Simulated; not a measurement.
The following input was run with an electronic-structure code.

```yaml
crystal:
  lattice:
    - [4.4382459, 0.0, 0.0]
    - [0.0, 2.76824517, 0.0]
    - [0.0, 0.0, 4.73150472]
  atoms:
    - { symbol: Nb, position: [0.25, 0.0, 0.182] }
    - { symbol: Nb, position: [0.75, 0.0, 0.818] }
    - { symbol: Rh, position: [0.25, 0.5, 0.672] }
    - { symbol: Rh, position: [0.75, 0.5, 0.328] }
basis:
  ecutwfc: 420
kpoints:
  mp_grid: { grid: [10, 14, 10] }
hamiltonian:
  xc: lda
scf:
  occupations: { method: gaussian, width: 0.1 }
output:
  forces: true
  stress: true
  eigenvalues: true
  populations: true
```

Command:
```bash
dft run input.yaml --threads 1 --pin off --max-ram 1331MiB --backend cpu --events-out ev --progress --plain --runs-dir out
```

Method: DFT LDA, scalar-relativistic, plane waves, PAW.

From the run's log, abridged:

```
Pseudopotentials: kind: paw
Pseudopotential: Nb, paw, valence charge 13, recommended cutoff 420 eV (normal)
Pseudopotential: Rh, paw, valence charge 17, recommended cutoff 420 eV (normal)
Functional definition: SPW92
Crystal: 4 atoms, lattice volume = 58.132 Å³
Basis set: ecut = 420 eV, 1141 PW (Γ)
Bands: 36, of which v1, the nominal top of the filled ones, is band 30 counted from 1 (29 counted from 0)
Symmetry: 8 space group operations
Space group: Pmma (ITA 51), of the structure as read, at distance tolerance 3.9e-5 Å
k-points: 288 of 1400
Initial density: superposition of atomic densities (neutral atoms: chi_scale 0, normalization atom), corrected by the library's trained network
Initial wavefunctions: pseudopotential atomic-orbital guess
Functional: x = slater, c = lda
SCF iter   1: F=—  HF=-21443.993106 eV  |F-HF|=—  |Δ(HF+E_count)|=         —  Δρ=9.50e-3  dr2=2.29e-2  ethr=1.77e-3  ⟨swp⟩=5.2  Hψ=34802  notcnv=0
SCF iter   2: F=—  HF=-21443.991316 eV  |F-HF|=—  |Δ(HF+E_count)|=   1.79e-3  Δρ=5.20e-3  dr2=7.47e-3  ethr=3.81e-5  ⟨swp⟩=1.8  Hψ=13908  notcnv=0
SCF iter   3: F=—  HF=-21443.989852 eV  |F-HF|=—  |Δ(HF+E_count)|=   1.46e-3  Δρ=6.21e-4  dr2=1.48e-4  ethr=1.24e-5  ⟨swp⟩=2.6  Hψ=17629  notcnv=0
SCF iter   4: F=—  HF=-21443.989825 eV  |F-HF|=—  |Δ(HF+E_count)|=   2.78e-5  Δρ=1.43e-4  dr2=9.29e-6  ethr=2.47e-7  ⟨swp⟩=2.2  Hψ=13701  notcnv=0
SCF iter   5: F=—  HF=-21443.989822 eV  |F-HF|=—  |Δ(HF+E_count)|=   2.59e-6  Δρ=3.89e-5  dr2=7.11e-7  ethr=1.55e-8  ⟨swp⟩=2.1  Hψ=14005  notcnv=0
SCF iter   6: F=-21443.989822 eV  HF=-21443.989822 eV  |F-HF|=1.59e-8  |Δ(HF+E_count)|=   1.36e-7  Δρ=8.99e-6  dr2=3.81e-8  ethr=1.67e-10  ⟨swp⟩=6.5  Hψ=38019  notcnv=0
SCF 1 converged in 6 iterations: F = -21443.989822 eV  dr2 = 3.81e-8
SCF converged after 6 iterations
Free energy (F): -21443.989822 eV
Harris-Foulkes:  -21443.989822 eV  (|F-HF|=1.59e-8)
Internal energy: -21443.968288 eV  (E = F + TS)
E sigma→0 (E₀):  -21443.979055 eV
Entropy (-TS):   -0.021534 eV (-5.383 meV/atom)
Fermi energy:    21.804153 eV
--- Per-component energies (eV) ---
  E_band       = -231.355626
  E_kinetic    = 1951.798572
  E_local      = -4578.189675  (includes V_loc(G=0)·N_el)
  E_nonlocal   = 969.015746
  E_hartree    = 1593.531094
  E_xc         = -796.153161
  E_vxc        = -989.514528  (∫ρ·V_xc dr)
  E_paw        = -12858.722139  (= ΣΔE_a)
  E_vpaw       = -771.535456  (= ΣTr[D̂ρ^β])
  E_aug_tail   = 0.001528  (compensation charges beyond the density's cutoff)
  E_ewald      = -7727.346606
  E_core_change = 2.096353  (= ΣΔE_core)
  E_smearing   = -0.021534  (= −TS)
--- Forces (eV/Å), atoms counted from 1 ---
  atom   1  Nb     0.00000000     0.00000000     0.35900248
  atom   2  Nb     0.00000000     0.00000000    -0.35900248
  atom   3  Rh     0.00000000     0.00000000     0.76591150
  atom   4  Rh     0.00000000     0.00000000    -0.76591150
--- Stress (GPa, compression-positive) ---
        8.881396       0.000000       0.000000
        0.000000       5.913332       0.000000
        0.000000       0.000000      13.812425
  P = ⅓ Tr σ = 9.5357 GPa (95.357 kbar)
--- Band table (eV; the first three rows and the last of 288) ---
  k-point 0: bands = ["-56.6236", "-56.5937", "-32.7762", "-32.6402", "-24.7116", "-24.6633", "-24.5644", "-24.5066", "-24.4459", "-24.4155", "-9.2413", "-9.1020", "-8.7272", "-8.5845", "-8.2499", "-8.1504", "14.4498", "16.1745", "16.2114", "16.5719", "16.8985", "19.1649", "19.3161", "19.3959", "20.0613", "20.0851", "20.1650", "20.4842", "21.1467", "21.6786", "21.7582", "22.0877", "23.4724", "25.0235", "25.4224", "25.7167"]
  k-point 1: bands = ["-56.6236", "-56.5937", "-32.7766", "-32.6405", "-24.7113", "-24.6620", "-24.5633", "-24.5069", "-24.4458", "-24.4156", "-9.2405", "-9.1025", "-8.7349", "-8.5858", "-8.2504", "-8.1505", "14.5485", "16.2315", "16.2682", "16.6410", "16.9143", "19.1861", "19.2705", "19.4547", "20.0375", "20.1267", "20.1304", "20.4560", "21.1043", "21.5611", "21.6620", "22.0287", "23.0631", "25.4057", "25.5628", "25.5827"]
  k-point 2: bands = ["-56.6235", "-56.5938", "-32.7775", "-32.6414", "-24.7103", "-24.6586", "-24.5604", "-24.5079", "-24.4455", "-24.4158", "-9.2384", "-9.1033", "-8.7553", "-8.5890", "-8.2519", "-8.1508", "14.8337", "16.3490", "16.4627", "16.8433", "16.9533", "19.1108", "19.2463", "19.6204", "19.9790", "20.0012", "20.2541", "20.3775", "20.9869", "21.1747", "21.4920", "21.8388", "22.5164", "25.2233", "25.3658", "25.5477"]
  k-point 287: bands = ["-56.5817", "-56.5817", "-32.5545", "-32.5545", "-24.7361", "-24.7361", "-24.6662", "-24.6662", "-24.4893", "-24.4893", "-9.4067", "-9.4067", "-9.0686", "-9.0686", "-8.4809", "-8.4809", "16.2067", "16.2067", "16.3285", "16.3285", "17.7243", "17.7243", "17.7605", "17.7605", "20.7076", "20.7076", "22.4715", "22.4715", "22.8683", "22.8683", "23.8197", "23.8197", "23.9212", "23.9212", "25.9427", "25.9427"]
--- Löwdin populations: 4 sites ---
  site symbol q [e]
     0     Nb     12.9980
     1     Nb     12.9980
     2     Rh     16.8630
     3     Rh     16.8630
  spilling = 0.004633 (of n_electrons = 60.000000)
```

The calculation finished and met its thresholds.

The LDA single point behind this (4 atoms in its input) took 57 s (wall time) on one thread (processor not recorded). The program was a development build.
